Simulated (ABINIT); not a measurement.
Crystal: BaSi2.

```
Ba Si
1.0
     4.06203    0.00000    0.00000
    -2.03101    3.51782    0.00000
     0.00000    0.00000    5.40911
Ba Si
1 2
Direct
  0.00000 0.00000 0.00000
  0.33333 0.66667 0.43576
  0.66667 0.33333 0.56424
```

The cell is a database's computed one.

- Program: ABINIT 10.8.3 (patched build)
- Task: relaxation of cell and atoms
- Functional: PBEsol
- Potentials or basis: PseudoDojo NC SR PBEsol v0.4.1 standard
- Cutoff: 599 eV
- k mesh: 6 × 6 × 4
- Occupations: fermi-dirac, width 0.05 eV
- Spin: no spin polarisation

At the start: pressure -2.2 GPa; volume 25.76 Å³/atom.

**Question.** Where does the relaxation end?

**Answer.** Over 14 steps the energy falls by 15.7 meV/atom and the volume is 24.53 Å³/atom (-4.8 %); space group P-3m1 (No. 164, to 0.05 Å).

Step by step:
```csv
step,energy change (eV),largest force (eV/Å),pressure (GPa),volume (Å³)
1,0.0000,0.1357,-2.23,77.29
2,-0.0083,0.1377,-1.92,76.77
3,-0.0359,0.1230,0.68,73.02
4,-0.0374,0.1191,0.42,73.32
5,-0.0422,0.0910,-0.13,73.92
6,-0.0456,0.0586,-0.28,74.01
7,-0.0468,0.0411,-0.12,73.75
8,-0.0469,0.0353,-0.02,73.61
9,-0.0469,0.0309,0.03,73.55
10,-0.0470,0.0194,0.08,73.48
11,-0.0471,0.0075,0.08,73.49
12,-0.0472,0.0001,0.04,73.55
13,-0.0472,0.0006,0.01,73.59
14,-0.0472,0.0001,0.00,73.60
```

Final structure:
```xyz
3
Lattice="4.0586 0.0000 0.0000 -2.0293 3.5149 0.0000 0.0000 0.0000 5.1593" Properties=species:S:1:pos:R:3 pbc="T T T"
Ba    0.0000    0.0000    0.0000
Si    0.0000    2.3432    2.2910
Si    2.0293    1.1716    2.8683
```

Caveat: this release of the barium file is off.

Time and hardware: the PBEsol cell relaxation behind this (3 atoms in its input) took 4.2 min (wall time) on one thread of Arm Neoverse V2. Command: `abinit run.abi > log 2>&1`. The host was shared with other jobs, which can slow a run.
